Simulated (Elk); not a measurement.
**MgS (Niningerite) in Elk: the effect of functional**

Crystal: MgS (Niningerite).

```xyz
2
Lattice="0.0000 2.6016 2.6016 2.6016 0.0000 2.6016 2.6016 2.6016 0.0000" Properties=species:S:1:pos:R:3 pbc="T T T"
S     2.6016    2.6016    2.6016
Mg    0.0000    0.0000    0.0000
```

Alike in all runs:

| Quantity | Value |
| --- | --- |
| Program | Elk 11.2.3 (patched build) |
| Task | band structure |
| Potentials or basis | APW+lo |
| rgkmax | 8 |
| k mesh | 9 × 9 × 9 |
| Occupations | fermi-dirac, width 0.05 eV |
| Spin | no spin polarisation |

One run gave: gap on the mesh 2.69 eV. Which functional did it use?
A. PBEsol
B. LDA
C. PBE
D. TB-mBJ

B.

| functional | gap on the mesh (eV) |
| --- | --- |
| PBE | 2.92 |
| LDA | 2.69 |
| PBEsol | 2.84 |
| TB-mBJ | 4.13 |

Caveats: the mesh misses the band edges, which the band path finds closer together; this is a model potential without an energy functional, so only levels have meaning (some runs).

Cost: 4 timed runs behind this (inputs of 2 atoms) needed 8.1 to 33 s of wall time each, on 2 threads of Intel Xeon Platinum 8581C (Emerald Rapids). Of these: LDA band structure, 8.1 s; TB-mBJ band structure, 33 s. Each time covers all that its run computed. The hosts were shared, so the times are rough.
